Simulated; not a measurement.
## Calculated with an electronic-structure code: Nb3Os, single run

Run with:

```bash
dft run input.yaml --threads 1 --pin off --max-ram 2560MiB --backend cpu --events-out ev --progress --plain --runs-dir out
```

Input:

```yaml
crystal:
  lattice:
    - [5.11014423, 0.0, 0.0]
    - [0.0, 5.11014423, 0.0]
    - [0.0, 0.0, 5.11014423]
  atoms:
    - { symbol: Os, position: [0.0, 0.0, 0.0], spin: 3.0 }
    - { symbol: Os, position: [0.5, 0.5, 0.5], spin: 2.0 }
    - { symbol: Nb, position: [0.25, 0.0, 0.5], spin: 1.0 }
    - { symbol: Nb, position: [0.5, 0.75, 0.0], spin: 1.0 }
    - { symbol: Nb, position: [0.75, 0.0, 0.5], spin: 1.0 }
    - { symbol: Nb, position: [0.5, 0.25, 0.0], spin: 2.0 }
    - { symbol: Nb, position: [0.0, 0.5, 0.75], spin: 2.0 }
    - { symbol: Nb, position: [0.0, 0.5, 0.25], spin: 2.0 }
  symmetry: { tolerance: 0.0003 }
kpoints:
  mp_grid: { grid: [4, 4, 4], shift: [0, 0, 0] }
magnetization:
  spin_polarized: true
scf:
  occupations: { method: tetrahedron_uncorrected }
hamiltonian:
  pseudopotentials: { kind: paw }
  xc: r2scan
basis:
  ecutwfc: 500
output:
  forces: true
  stress: true
  eigenvalues: true
  write_density: true
  write_potential: true
  elf: true
  volumetric_format: npy
```

Origin of the cell: a database entry, scaled a little.

Output (shortened):

```
SCF iter   1: F=—  HF=-50176.210694 eV  Δρ=1.11e-1  dr2=7.16e0  dr2_τ=8.78e-1  dr2_m=8.90e0  M=2.442 μB ∫|m|=2.454 μB  defer=18
SCF iter   2: F=—  HF=-50176.923413 eV  Δρ=8.10e-2  dr2=3.99e0  dr2_τ=9.32e-2  dr2_m=4.85e0  M=1.899 μB ∫|m|=1.933 μB  defer=646  κ⁻¹=1.0e0(r=1)
SCF iter   3: F=—  HF=-50177.515336 eV  Δρ=4.83e-2  dr2=2.44e-1  dr2_τ=6.06e-2  dr2_m=2.62e0  M=1.471 μB ∫|m|=1.518 μB  defer=646  κ⁻¹=4.7e-2(r=2)
SCF iter   4: F=—  HF=-50178.319386 eV  Δρ=3.59e-2  dr2=5.45e-2  dr2_τ=2.12e-2  dr2_m=1.45e0  M=1.126 μB ∫|m|=1.198 μB  defer=634  κ⁻¹=2.0e-3(r=3)
SCF iter   5: F=—  HF=-50178.788828 eV  Δρ=2.59e-2  dr2=2.81e-3  dr2_τ=1.05e-2  dr2_m=8.09e-1  M=0.837 μB ∫|m|=0.948 μB  defer=634  κ⁻¹=6.5e-5(r=4)
SCF iter   6: F=—  HF=-50179.039576 eV  Δρ=1.93e-2  dr2=1.02e-3  dr2_τ=5.48e-3  dr2_m=4.55e-1  M=0.628 μB ∫|m|=0.762 μB  defer=634  κ⁻¹=3.6e-5(r=5)
SCF iter   7: F=—  HF=-50179.185104 eV  Δρ=1.45e-2  dr2=3.69e-4  dr2_τ=2.92e-3  dr2_m=2.56e-1  M=0.476 μB ∫|m|=0.624 μB  defer=634
SCF iter   8: F=—  HF=-50179.287452 eV  Δρ=1.01e-2  dr2=4.06e-4  dr2_τ=1.56e-3  dr2_m=1.23e-1  M=0.337 μB ∫|m|=0.492 μB  defer=634  κ⁻¹=1.0e0(r=1)
SCF iter   9: F=—  HF=-50179.385903 eV  Δρ=9.79e-4  dr2=9.61e-5  dr2_τ=2.05e-5  dr2_m=1.05e-3  M=0.018 μB ∫|m|=0.173 μB  defer=634  κ⁻¹=8.2e-4(r=2)
SCF iter  10: F=—  HF=-50179.389741 eV  Δρ=3.59e-4  dr2=3.71e-5  dr2_τ=3.30e-5  dr2_m=1.28e-4  M=0.001 μB ∫|m|=0.069 μB  defer=634  κ⁻¹=6.2e-4(r=3)
SCF iter  11: F=—  HF=-50179.390376 eV  Δρ=1.37e-4  dr2=1.14e-5  dr2_τ=3.59e-7  dr2_m=1.90e-5  M=-0.008 μB ∫|m|=0.031 μB  defer=634  κ⁻¹=1.7e-4(r=4)
SCF iter  12: F=—  HF=-50179.390531 eV  Δρ=8.94e-5  dr2=5.34e-6  dr2_τ=2.29e-7  dr2_m=8.32e-6  M=-0.006 μB ∫|m|=0.020 μB  defer=634  κ⁻¹=1.9e-5(r=5)
SCF iter  13: F=—  HF=-50179.390612 eV  Δρ=1.84e-5  dr2=2.37e-7  dr2_τ=1.57e-8  dr2_m=3.38e-7  M=-0.001 μB ∫|m|=0.004 μB  defer=634  κ⁻¹=1.8e-6(r=6)
SCF iter  14: F=—  HF=-50179.390615 eV  Δρ=1.15e-5  dr2=9.32e-8  dr2_τ=3.33e-9  dr2_m=1.31e-7  M=-0.001 μB ∫|m|=0.002 μB  κ⁻¹=3.9e-7(r=7)
SCF iter  15: F=—  HF=-50179.390618 eV  Δρ=6.33e-6  dr2=1.78e-8  dr2_τ=8.76e-10  dr2_m=3.80e-8  M=-0.000 μB ∫|m|=0.001 μB  κ⁻¹=6.4e-8(r=8)
SCF iter  16: F=-50179.390619 eV  HF=-50179.390619 eV  Δρ=3.64e-6  dr2=3.76e-9  dr2_τ=3.00e-10  dr2_m=1.39e-8  M=0.000 μB ∫|m|=0.001 μB  κ⁻¹=3.4e-8(r=8)
SCF iter  17: F=-50179.390619 eV  HF=-50179.390619 eV  Δρ=5.84e-7  dr2=4.88e-10  dr2_τ=5.72e-11  dr2_m=2.48e-10  M=0.000 μB ∫|m|=0.000 μB  κ⁻¹=9.0e-7(r=8)
SCF iter  18: F=-50179.390619 eV  HF=-50179.390619 eV  Δρ=2.67e-7  dr2=1.21e-10  dr2_τ=6.23e-12  dr2_m=1.88e-11  M=0.000 μB ∫|m|=0.000 μB
WARN: the starting moments were not kept: the SCF closed with an absolute magnetisation of 4.6e-5 μB, where they sum to 14 μB in size (8 sites). That is at most 0.1 of that sum. Measured as d […]
SCF 1 converged in 18 iterations: F = -50179.390619 eV  dr2 = 1.21e-10
this state was not tested for a lower state beside it, because the mixer in use, unlike msr1, does not test its closes by its own steps (another_mixer; see scf.mixing.algorithm and scf.lower_state_search)
SCF converged after 18 iterations
Magnetization: 0.0000 μB (55.0000 up, 55.0000 down)
Absolute magnetization: 0.0000 μB (∫|ρ↑−ρ↓|, with the PAW one-centre terms)
Spin contamination: 0.0000 ħ² per cell (⟨S²⟩ above its minimum at these occupations)
Per-site moments (μB) at R_I (Å): [(4.233e-6, 1.178371), (-5.721e-6, 1.178371), (1.568e-6, 1.053967), (2.481e-6, 1.053967), (1.568e-6, 1.053967), (4.617e-6, 1.053967), (6.161e-6, 1.053967), (6.161e-6, 1.053967)]
Free energy (F): -50179.390619 eV
Harris-Foulkes:  -50179.390619 eV  (|F-HF|=1.17e-8)
Internal energy: -50179.361356 eV  (E = F + TS)
E sigma→0 (E₀):  -50179.390619 eV
Entropy (-TS):   -0.029263 eV (-3.658 meV/atom)
Fermi energy:    19.784626 eV
--- Per-component energies (eV) ---
  E_band       = -662.166581
  E_kinetic    = 3495.578036
  E_local      = -5941.063943  (includes V_loc(G=0)·N_el)
  E_nonlocal   = 711.013328
  E_hartree    = 2041.087178
  E_xc         = -1527.923648
  E_vxc        = -2054.333729  (∫ρ·V_xc dr)
  E_paw        = -36618.621206  (= ΣΔE_a)
  E_vpaw       = -1081.758950  (= ΣTr[D̂ρ^β])
  E_aug_tail   = -0.000266  (compensation charges beyond the density's cutoff)
  E_vtau       = 126.224341  (kinetic-family band-sum trace: ∫τ·v_τ [+ j·A + Jᵃ·Aᵃ] dr)
  E_ewald      = -12337.506225
  E_core_change = -1.924610  (= ΣΔE_core)
  E_smearing   = -0.029263  (= −TS)
  Σ components = -50179.390619   (vs F -50179.390619, Δ=0.00e0)
--- Forces (eV/Å), atoms counted from 1 ---
  atom   1  Os     0.000000    -0.000002     0.000000
  atom   2  Os     0.000000     0.000002     0.000000
  atom   3  Nb     0.000001    -0.000001     0.000000
  atom   4  Nb     0.000000     0.000000     0.000000
  atom   5  Nb    -0.000001    -0.000001     0.000000
  atom   6  Nb     0.000000     0.000000     0.000000
  atom   7  Nb     0.000000     0.000001    -0.000000
  atom   8  Nb     0.000000     0.000001     0.000000
  max |Σ_I F_I| component: 3.49e-7 eV/Å
--- Stress (GPa, compression-positive) ---
        4.635682       0.000000       0.000000
        0.000000       4.635678       0.000000
        0.000000       0.000000       4.635670
  P = ⅓ Tr σ = 4.6357 GPa (46.357 kbar)
```

Caveats: a starting moment was lost; no moments, though an odd count or open d shells may carry them; no spin-orbit coupling, though heavy elements are present; the k mesh is coarse if the cell is a metal.

It ran for 2.2 min on 1 thread of Intel(R) Xeon(R) 6975P-C (Granite Rapids), with other jobs on the host, peak memory 0.98 GiB, from the program's own first density.
